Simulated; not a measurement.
## Pressure against volume: TaP

```
Ta P
1.0
    -1.66500    1.66500    5.69500
     1.66500   -1.66500    5.69500
     1.66500    1.66500   -5.69500
Ta P
2 2
Direct
  0.00000 0.00000 0.00000
  0.75000 0.25000 0.50000
  0.50000 0.50000 0.00000
  0.25000 0.75000 0.50000
```

The geometry is COD entry 9008974, unchecked; take it as a test cell.

Spin–orbit coupling is left out, though it moves levels of the heavy atoms by tenths of an eV or more.

Levels of theory: DFT, PBEsol, all-electron LAPW, scalar-relativistic; DFT, PBEsol, PAW with the program's default frozen-core files, scalar-relativistic.

For LAPW: a Γ-centred 17×17×17 k mesh, Fermi–Dirac smearing of 0.05 eV, basis error target 1 meV/atom, no spin polarisation. PAW takes a cutoff of 420 eV at this cell (files made with PBE, cores remade for this functional). The runs share mesh, smearing and spin set-up. Plane-wave (PAW) pressures include the program's estimate of the Pulay term.

The cell above is scaled evenly, with fractional coordinates and shape held.

```json
{"V/V(cell)": "0.9400", "V (Å³/atom)": "14.841", "P, LAPW (GPa)": "27.63", "P, PAW (GPa)": "28.21", "free energy over the lowest listed, PAW (meV/atom)": "155.7"}
{"V/V(cell)": "0.9600", "V (Å³/atom)": "15.156", "P, LAPW (GPa)": "21.98", "P, PAW (GPa)": "22.46", "free energy over the lowest listed, PAW (meV/atom)": "105.9"}
{"V/V(cell)": "0.9800", "V (Å³/atom)": "15.472", "P, LAPW (GPa)": "16.84", "P, PAW (GPa)": "17.25", "free energy over the lowest listed, PAW (meV/atom)": "66.8"}
{"V/V(cell)": "0.9900", "V (Å³/atom)": "15.630", "P, LAPW (GPa)": "14.46", "P, PAW (GPa)": "14.83", "free energy over the lowest listed, PAW (meV/atom)": "51.0"}
{"V/V(cell)": "1.0000", "V (Å³/atom)": "15.788", "P, LAPW (GPa)": "12.18", "P, PAW (GPa)": "12.52", "free energy over the lowest listed, PAW (meV/atom)": "37.5"}
{"V/V(cell)": "1.0100", "V (Å³/atom)": "15.946", "P, LAPW (GPa)": "10.01", "P, PAW (GPa)": "10.32", "free energy over the lowest listed, PAW (meV/atom)": "26.3"}
{"V/V(cell)": "1.0200", "V (Å³/atom)": "16.104", "P, LAPW (GPa)": "7.94", "P, PAW (GPa)": "8.21", "free energy over the lowest listed, PAW (meV/atom)": "17.2"}
{"V/V(cell)": "1.0400", "V (Å³/atom)": "16.419", "P, LAPW (GPa)": "4.08", "P, PAW (GPa)": "4.30", "free energy over the lowest listed, PAW (meV/atom)": "4.9"}
{"V/V(cell)": "1.0600", "V (Å³/atom)": "16.735", "P, LAPW (GPa)": "0.56", "P, PAW (GPa)": "0.74", "free energy over the lowest listed, PAW (meV/atom)": "0.0"}
```

Run times: 18 timed runs behind this (inputs of 4 atoms) took 39 s to 18 min of wall time each (median 6.5 min), on one thread of various Arm Neoverse and Intel Xeon processors. Launch command: `dft run input.yaml --threads 1 --pin off --max-ram 4096MiB --backend cpu --events-out ev --progress --plain --runs-dir out`. The hosts were shared with other jobs. The program was a development build.
